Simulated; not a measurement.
Two runs on Re

Structure from Materials Project entry mp-8 (possibly hypothetical), not relaxed further. The listed cell was then made from it by scaling, straining or moving an atom.

First run: DFT, r2SCAN, all-electron PAW with datasets made for the crystal, scalar-relativistic.

Command: `dft run input.yaml --threads 1 --pin off --max-ram 2048MiB --backend cpu --events-out ev --progress --plain --runs-dir out` The run took about 77 s on 1 thread of a shared machine.

```yaml
crystal:
  lattice:
    - [2.718457214, 0.0, 0.0]
    - [-1.359228607, 2.3542530064, 0.0]
    - [0.0, 0.0, 4.3977386465]
  atoms:
    - { symbol: Re, position: [0.3333333333, 0.6666666667, 0.25] }
    - { symbol: Re, position: [0.6666666667, 0.3333333333, 0.75] }
kpoints:
  mp_grid: { grid: [14, 14, 8] }
scf:
  occupations: { method: fermi_dirac, width: 0.08 }
hamiltonian:
  xc: r2scan
  pseudopotentials: { kind: all_electron, datasets: crystal }
output:
  forces: true
  stress: true
  eigenvalues: true
  efg: { contact_densities: true }
```

Result: converged; pressure 18.66 GPa; no gap on the k mesh; 11 SCF iterations.

No spin–orbit coupling, which matters for the heavy atoms here.

The input is then changed:

```diff
@@ -7,6 +7,7 @@
     - { symbol: Re, position: [0.3333333333, 0.6666666667, 0.25] }
     - { symbol: Re, position: [0.6666666667, 0.3333333333, 0.75] }
+  symmetry: { detect: false }
 kpoints:
-  mp_grid: { grid: [14, 14, 8] }
+  mp_grid: { grid: [5, 5, 3] }
 scf:
   occupations: { method: fermi_dirac, width: 0.08 }
@@ -14,4 +15,5 @@
   xc: r2scan
   pseudopotentials: { kind: all_electron, datasets: crystal }
+  hubbard: { sites: [{ species: Re, l: d, u_eff: 2.0 }], double_counting: amf }
 output:
   forces: true
```

What does the second run give?

It was refused before any iteration. The program says:
```
Error: 2 input errors — fix all and re-run
  2. hamiltonian.pseudopotentials.datasets: crystal with hamiltonian.hubbard without hamiltonian.hubbard.projectors: augmentation-sphere — beside datasets made for the crystal a Hubbard term projects on shells inside the augmentation spheres: set hamiltonian.hubbard.projectors: augmentation-sphere, with a U that was fitted under it, at the same cutoff radius
```
